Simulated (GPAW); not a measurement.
# GaN (F-43m) in GPAW: further runs, part 2 of 2

GPAW 26.7.0. The steps go on from the part before.

## (3) Equation of state, BP86

The input, run.py:

```python
from ase.eos import EquationOfState
from ase.io import Trajectory, read
from ase.units import GPa
from gpaw import GPAW, PW, setup_paths

setup_paths.insert(0, '.')

atoms = read('GaN.cif')

traj = Trajectory('eos.traj', 'w')
volumes, energies = [], []
for x in [0.94, 0.96, 0.98, 1.0, 1.02, 1.04, 1.06]:
    a = atoms.copy()
    a.set_cell(atoms.cell * x**(1 / 3), scale_atoms=True)
    calc = GPAW(mode=PW(800),
                xc='GGA_X_B88+GGA_C_P86',
                kpts={'size': (10, 10, 10), 'gamma': True},
                occupations={'name': 'fermi-dirac', 'width': 0.05},
                nbands=11,
                convergence={'density': 1e-05, 'energy': 1e-05},
                maxiter=150,
                txt=f'eos-{x:.2f}.txt')
    a.calc = calc
    energies.append(a.get_potential_energy(force_consistent=True))
    volumes.append(a.get_volume())
    p = -a.get_stress()[:3].mean() / GPa
    calc.write(f'eos-{x:.2f}.gpw')
    traj.write(a)
    print(f'{x:.2f} {volumes[-1]:10.4f} A^3 {energies[-1]:14.6f} eV {p:9.3f} GPa', flush=True)

v0, e0, B = EquationOfState(volumes, energies, eos='birchmurnaghan').fit()
print(f'V0 = {v0:.4f} A^3, E0 = {e0:.6f} eV, B0 = {B / GPa:.2f} GPa')
```

The input, GaN.cif:

```cif
data_GaN
_cell_length_a 3.18693112
_cell_length_b 3.18693112
_cell_length_c 3.18693112
_cell_angle_alpha 60.00000000
_cell_angle_beta 60.00000000
_cell_angle_gamma 60.00000000
_space_group_name_H-M_alt 'P1'
_space_group_name_Hall 'P 1'
_space_group_IT_number 1
loop_
_space_group_symop_operation_xyz
'x,y,z'
loop_
_atom_site_label
_atom_site_type_symbol
_atom_site_symmetry_multiplicity
_atom_site_Wyckoff_symbol
_atom_site_fract_x
_atom_site_fract_y
_atom_site_fract_z
_atom_site_occupancy
Ga1 Ga 1 a 0.0000000000 0.0000000000 0.0000000000 1
N1 N 1 a 0.2500000000 0.2500000000 0.2500000000 1
```

Potentials or basis: PAW data sets generated in the run's folder for this functional, pw.

Command:

```console
$ gpaw-setup -f GGA_X_B88+GGA_C_P86 Ga N
$ OMP_NUM_THREADS=1 python run.py
```

What it wrote:

```text
__  _  _
 | _ |_)|_||  |
 |__||  | ||/\| - 26.7.0

Input parameters:
  mode=PW(ecut=800.0),
  convergence={'density': 1e-05, 'energy': 1e-05},
  kpts=MonkhorstPack(size=(10, 10, 10), gamma=True),
  maxiter=150,
  nbands=11,
  occupations=Occupations(name='fermi-dirac', width=0.05),
  xc=XC(name='GGA_X_B88+GGA_C_P86')

Diagonalizing LCAO Hamiltonian
Converting LCAO to pw mode

            N
       Ga

Atoms  # Å, Bohr magnetons
|   | symbol |        x |        y |        z |    initial magnetic moments |
|---|--------|----------|----------|----------|-----------------------------|
| 0 |     Ga | 0.000000 | 0.000000 | 0.000000 | ( 0.0000,  0.0000,  0.0000) |
| 1 |      N | 1.560937 | 0.901207 | 0.637250 | ( 0.0000,  0.0000,  0.0000) |

Unit cell  # Å
| periodic |        x |        y |        z |  lengths |    angles |
|----------|----------|----------|----------|----------|-----------|
|      yes | 3.121873 | 0.000000 | 0.000000 | 3.121873 | 60.000000 |
|      yes | 1.560937 | 2.703622 | 0.000000 | 3.121873 | 60.000000 |
|      yes | 1.560937 | 0.901207 | 2.548999 | 3.121873 | 60.000000 |

Number of symmetries: 24
Symmetry operations  # r_c * U_cc + t_c -> r_c
|    | kind |            matrix            |
|----|------|------------------------------|
|  0 |  E   |  1, 0, 0,  0, 1, 0,  0, 0, 1 |
|  1 |  σ   |  1, 0, 0,  0, 0, 1,  0, 1, 0 |
|  2 |  σ   |  1, 0,-1,  0, 1,-1,  0, 0,-1 |
|  3 |  C3  |  1, 0,-1,  0, 0,-1,  0, 1,-1 |
|  4 |  C3  |  1,-1, 0,  0,-1, 1,  0,-1, 0 |
|  5 |  σ   |  1,-1, 0,  0,-1, 0,  0,-1, 1 |
|  6 |  σ   |  0, 1, 0,  1, 0, 0,  0, 0, 1 |
[... 143 lines left out ...]
- Maximum integral of absolute [dens]ity change: 1e-05 electrons / valence electron
- Maximum [total energy] change in last 3 cyles: 1e-05 eV / valence electron
- Maximum integral of absolute [eigenst]ate change: 4e-08 eV^2 / valence electron
maximum number of iterations: 150

SCF iterations
|iter     | |      energy | eigst |  dens |
|---------|-|-------------|-------|-------|
|iter:   1| |  -13.698400 | -0.14 |       |
|iter:   2| |  -13.180291 | -2.01 | -0.56 |
|iter:   3| |  -11.727045 | -0.65 | -0.61 |
|iter:   4| |  -11.719922 | -3.03 | -1.30 |
|iter:   5| |  -11.718267 | -3.41 | -1.58 |
|iter:   6| |  -11.718265 | -5.75 | -2.84 |
|iter:   7| |  -11.718270c| -6.52 | -3.21 |
|iter:   8| |  -11.718270c| -8.26c| -4.26 |
|iter:   9| |  -11.718270c| -8.52c| -4.99 |
|iter:  10| |  -11.718270c| -9.48c| -5.80c|

Converged in 10 steps
Energy contributions relative to reference atoms: (reference = -54383.570465)

Energy contributions:
  Kinetic:          45.938252
  Coulomb:         -40.031897
  Zero:              0.157827
  External:          0.000000
  Xc:              -17.782452
  Entropy:          -0.000000
  Spinorbit:         0.000000
  ----------------------------
  Free energy:     -11.718270
  Extrapolated:    -11.718270

dipole moment: (-17.514843, -10.112199, -7.150405)  # |e|*Ang

Fermi level: 8.335
Eigenvalues  # (at kpt = [0.000, 0.000, 0.000])
| band index |      eig [eV] | occ [0-2] |
|------------|---------------|-----------|
|          0 |        -9.338 |     2.000 |
|          1 |         7.061 |     2.000 |
|          2 |         7.061 |     2.000 |
|          3 |         7.061 |     2.000 |
|          4 |         9.331 |     0.000 |
|          5 |        17.850 |     0.000 |
|          6 |        17.850 |     0.000 |
|          7 |        17.850 |     0.000 |
|          8 |        25.632 |     0.000 |
|          9 |        25.999 |     0.000 |
|         10 |        26.000 |     0.000 |

Gap: 2.270 eV
Transition (v -> c):
  (s=0, k=0, n=3, [0.00, 0.00, 0.00]) -> (s=0, k=0, n=4, [0.00, 0.00, 0.00])
No difference between direct/indirect transitions

Stress tensor  # eV/Ang^3
|         x |         y |         z |
|-----------|-----------|-----------|
| -0.182016 |  0.000000 |  0.000000 |
|  0.000000 | -0.182016 |  0.000000 |
|  0.000000 |  0.000000 | -0.182016 |

# Writing to eos-0.94.gpw (mode='')
```

Results:

```yaml
Equilibrium_volume: "12.17 Å³/atom (rough: see the caveat)"
Bulk_modulus: 180 GPa (rough)
```

Energy against volume, from the lowest point:
| volume (Å³/atom) | energy (meV/atom) |
| --- | --- |
| 10.757 | 116.91 |
| 10.986 | 78.78 |
| 11.215 | 49.31 |
| 11.444 | 27.45 |
| 11.673 | 12.38 |
| 11.902 | 3.32 |
| 12.131 | 0.00 |

Caveat: the data sets keep Ga 3d, Li 1s and Be 1s frozen, and some such compounds lay over 1.5 % in volume off other programs; the minimum lies near or beyond the end of the volumes run.

## (4) Equation of state, AM05

run.py: that of step 3 with these lines changed.

```diff
@@ -15,3 +15,3 @@
     calc = GPAW(mode=PW(800),
-                xc='GGA_X_B88+GGA_C_P86',
+                xc='AM05',
                 kpts={'size': (10, 10, 10), 'gamma': True},
```

GaN.cif is that of step 3.

Command:

```console
$ gpaw-setup -f AM05 Ga N
$ OMP_NUM_THREADS=1 python run.py
```

Results (log left out):

| Item | Value |
| --- | --- |
| Equilibrium volume | 11.85 Å³/atom |
| Bulk modulus | 197 GPa |
| Pressure derivative of the bulk modulus | 4.7 |

Energy against volume, from the lowest point:
```csv
volume (Å³/atom),energy (meV/atom)
10.757,74.75
10.986,44.86
11.215,23.33
11.444,9.14
11.673,1.51
11.902,0.00
12.131,3.66
```

Caveat: the data sets keep Ga 3d, Li 1s and Be 1s frozen, and some such compounds lay over 1.5 % in volume off other programs.

## (5) Band structure, PBE

The input, run.py:

```python
from ase import Atoms
from ase.dft.bandgap import bandgap
from ase.io import write
from gpaw import GPAW

atoms = Atoms(['Ga', 'N'],
              cell=[[0.0, 2.2535006075, 2.2535006075],
                    [2.2535006075, 0.0, 2.2535006075],
                    [2.2535006075, 2.2535006075, 0.0]],
              scaled_positions=[[0.0, 0.0, 0.0],
                                [0.25, 0.25, 0.25]],
              pbc=True)

calc = GPAW(mode='lcao',
            h=0.16,
            basis='szp(dzp)',
            xc='PBE',
            kpts={'size': (10, 10, 10), 'gamma': True},
            occupations={'name': 'fermi-dirac', 'width': 0.05},
            convergence={'density': 1e-05, 'energy': 1e-05},
            maxiter=150,
            txt='gpaw.txt')
atoms.calc = calc
energy = atoms.get_potential_energy()
forces = atoms.get_forces()
calc.write('gs.gpw')
write('result.traj', atoms)
print(f'Energy: {energy:.6f} eV')
print('Forces (eV/A):')
print(forces.round(4))
print('Fermi level:', round(calc.get_fermi_level(), 4), 'eV')
print(f'Gap: {bandgap(calc)[0]:.4f} eV, direct: {bandgap(calc, direct=True)[0]:.4f} eV')

path = atoms.cell.bandpath('GXWKGLUWLK,UX', npoints=80, eps=1e-4)
bs_calc = calc.fixed_density(kpts=path, symmetry='off', txt='bands.txt')
bs = bs_calc.band_structure()
bs.write('bs.json')
print(f'Gap on the path: {bandgap(bs_calc)[0]:.4f} eV')
```

Potentials or basis: GPAW PAW data sets (gpaw-data 1.2.1), lcao:szp(dzp).

Command:

```console
$ OMP_NUM_THREADS=1 python run.py
```

gpaw.txt:

```text
__  _  _
 | _ |_)|_||  |
 |__||  | ||/\| - 26.7.0

Input parameters:
  mode=LCAO(),
  basis={'default': 'szp(dzp)'},
  convergence={'density': 1e-05, 'energy': 1e-05},
  h=0.16,
  kpts=MonkhorstPack(size=(10, 10, 10), gamma=True),
  maxiter=150,
  occupations=Occupations(name='fermi-dirac', width=0.05),
  xc=XC(name='PBE')

           N
       Ga

Atoms  # Å, Bohr magnetons
|   | symbol |        x |        y |        z |    initial magnetic moments |
|---|--------|----------|----------|----------|-----------------------------|
| 0 |     Ga | 0.000000 | 0.000000 | 0.000000 | ( 0.0000,  0.0000,  0.0000) |
| 1 |      N | 1.126750 | 1.126750 | 1.126750 | ( 0.0000,  0.0000,  0.0000) |

Unit cell  # Å
| periodic |        x |        y |        z |  lengths |    angles |
|----------|----------|----------|----------|----------|-----------|
|      yes | 0.000000 | 2.253501 | 2.253501 | 3.186931 | 60.000000 |
|      yes | 2.253501 | 0.000000 | 2.253501 | 3.186931 | 60.000000 |
|      yes | 2.253501 | 2.253501 | 0.000000 | 3.186931 | 60.000000 |

Number of symmetries: 24
Symmetry operations  # r_c * U_cc + t_c -> r_c
|    | kind |            matrix            |
|----|------|------------------------------|
|  0 |  E   |  1, 0, 0,  0, 1, 0,  0, 0, 1 |
|  1 |  σ   |  1, 0, 0,  0, 0, 1,  0, 1, 0 |
|  2 |  σ   |  1, 0,-1,  0, 1,-1,  0, 0,-1 |
|  3 |  C3  |  1, 0,-1,  0, 0,-1,  0, 1,-1 |
|  4 |  C3  |  1,-1, 0,  0,-1, 1,  0,-1, 0 |
|  5 |  σ   |  1,-1, 0,  0,-1, 0,  0,-1, 1 |
|  6 |  σ   |  0, 1, 0,  1, 0, 0,  0, 0, 1 |
|  7 |  C3  |  0, 1, 0,  0, 0, 1,  1, 0, 0 |
|  8 |  C2  |  0, 1,-1,  1, 0,-1,  0, 0,-1 |
[... 330 lines left out ...]
    FFT axes: [np.int64(0), np.int64(1), np.int64(2)]
    FST axes: []

xc functional:
  name: PBE with 2 nearest neighbor stencil
interpolation: tri-quintic # 5. degree polynomial

convergence criteria:
- Maximum integral of absolute [dens]ity change: 1e-05 electrons / valence electron
- Maximum [total energy] change in last 3 cyles: 1e-05 eV / valence electron
- Maximum integral of absolute [eigenst]ate change: 4e-08 eV^2 / valence electron
maximum number of iterations: 150

SCF iterations
|iter     | |      energy | eigst |  dens |
|---------|-|-------------|-------|-------|
|iter:   1| |  -12.451271 |      c|       |
|iter:   2| |  -12.096347 |      c| -0.63 |
|iter:   3| |  -11.123267 |      c| -0.69 |
|iter:   4| |  -11.119823 |      c| -1.42 |
|iter:   5| |  -11.118988 |      c| -1.69 |
|iter:   6| |  -11.118993 |      c| -3.66 |
|iter:   7| |  -11.118998c|      c| -4.00 |
|iter:   8| |  -11.118998c|      c| -5.53c|

Converged in 8 steps
Energy contributions relative to reference atoms: (reference = -54366.393033)

Energy contributions:
  Kinetic:          50.510844
  Coulomb:         -44.720906
  Zero:              0.508189
  External:          0.000000
  Xc:              -17.417126
  Entropy:          -0.000000
  Spinorbit:         0.000000
  ----------------------------
  Free energy:     -11.118998
  Extrapolated:    -11.118998

dipole moment: (-12.561954, -12.561954, -12.561954)  # |e|*Ang

Fermi level: 7.531
Eigenvalues  # (at kpt = [0.000, 0.000, 0.000])
| band index |      eig [eV] | occ [0-2] |
|------------|---------------|-----------|
|          0 |        -9.454 |     2.000 |
|          1 |         6.596 |     2.000 |
|          2 |         6.596 |     2.000 |
|          3 |         6.609 |     2.000 |
|          4 |         8.638 |     0.000 |
|          5 |        17.257 |     0.000 |
|          6 |        17.257 |     0.000 |
|          7 |        17.257 |     0.000 |

Gap: 2.030 eV
Transition (v -> c):
  (s=0, k=0, n=3, [0.00, 0.00, 0.00]) -> (s=0, k=0, n=4, [0.00, 0.00, 0.00])
No difference between direct/indirect transitions

Forces  # eV/Ang
|        x |        y |       z |
|----------|----------|---------|
| -0.00000 | -0.00000 | 0.00000 |  # Ga   0
|  0.00000 |  0.00000 | 0.00000 |  # N    1

# Writing to gs.gpw (mode='')
```

The run converged, but some of its settings lie outside the range that counts as converged, so its numbers aren't taken as properties of the crystal.

What came out:

```
Free energy             : -11.1190 eV
Band gap on the k mesh  : 2.03 eV, direct
Band gap along the path : 2.03 eV, direct
```

Caveat: the real-space grid adds noise to forces; the basis of atomic orbitals isn't converged, which shifts pressures, moduli and gaps.

## (6) How close it comes

Step 2. A measured gap of GaN is 3.299 eV (direct; 0 K; a printed reference work, textbook); the calculated 1.72 eV misses it by -1.57 eV. Spin-orbit coupling on Ga is left out. The value is that of LDA, without temperature or zero-point motion. Semilocal functionals fall short of measured gaps as a rule. The cell is a database's relaxed one, not the measured one, which moves gaps too.
